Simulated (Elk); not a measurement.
## ErCu: near-edge spectrum at the Cu L3 edge

```xyz
2
Lattice="3.4290 0.0000 0.0000 0.0000 3.4290 0.0000 0.0000 0.0000 3.4290" Properties=species:S:1:pos:R:3 pbc="T T T"
Er    1.7145    1.7145    1.7145
Cu    0.0000    0.0000    0.0000
```

Atoms are numbered in the order listed.

The cell is COD entry 1524171, as deposited and not checked against the literature; nothing was relaxed.

Semilocal functionals without a Hubbard term describe localised f shells poorly; where the shell is localised, the real material differs.

Runs of this kind can end on a higher state of the open shell or of the magnetic order, so this needn't be the ground state of the method.

Theory: DFT, PBE, all-electron APW+lo, Dirac cores, scalar-relativistic bands with second-variational spin-orbit coupling (Elk 11.2.3 with local patches).

Numerical set-up: a Γ-centred 10×10×10 k mesh, Fermi–Dirac smearing of 0.272 eV, R·Kmax = 8 on the mean sphere radius, lmax = 10, spin-polarised from start moments Er1 up, magnetisation along z, ending with a spin moment of 2.30 μB in the cell; no run of a second program bears this one out, and levels, gaps and moments can depend on Elk's basis and start; Elk's second-variational spin–orbit coupling lacks p1/2 local orbitals, so p splittings of heavy atoms come out low, by 10 to 20 %.

The Cu 2p shell is put among the bands by a local orbital, and Im ε is summed over dipole transitions between independent particles: no core hole and no many-body shifts, Lorentzian width 0.27 eV, then smoothed by a Gaussian of σ = 0.45 eV. The mean is that of the xx, yy and zz components. Energies count from the threshold (the core level to the lowest empty state), 908 eV on the Kohn–Sham scale; measured edges lie higher. Transitions from the deeper spin–orbit partner start 20.2 eV higher and lie outside the range shown. Heights depend on the basis, and the smearing of the occupations adds weight just under the threshold. Peak positions grow less certain, by 1 to 2 eV, past some 12 eV over an onset, and fine ripples come from the finite k mesh.

Where do the distinct peaks (prominence of 5 units or more within the range shown) of the orientation-averaged spectrum lie (height, with the largest as 100)?

1.2 eV (100), 4.7 eV (80), 11.1 eV (59).

Tabulate the spectrum, scaled to 100 at the maximum of the mean.


| E − threshold (eV) | mean |
| --- | --- |
| -1.4 | 9 |
| -0.6 | 29 |
| 0.2 | 66 |
| 1.0 | 98 |
| 1.8 | 82 |
| 2.6 | 68 |
| 3.4 | 67 |
| 4.2 | 75 |
| 4.9 | 78 |
| 5.7 | 52 |
| 6.5 | 30 |
| 7.3 | 23 |
| 8.1 | 28 |
| 8.9 | 37 |
| 9.7 | 46 |
| 10.5 | 56 |
| 11.3 | 58 |
| 12.1 | 53 |
| 12.9 | 51 |
| 13.7 | 52 |
| 14.5 | 45 |
| 15.3 | 44 |
| 16.1 | 49 |
| 16.9 | 55 |
| 17.7 | 50 |

Time and hardware: the Elk run behind this (2 atoms in its input) needed 19 min on one thread (processor not recorded).
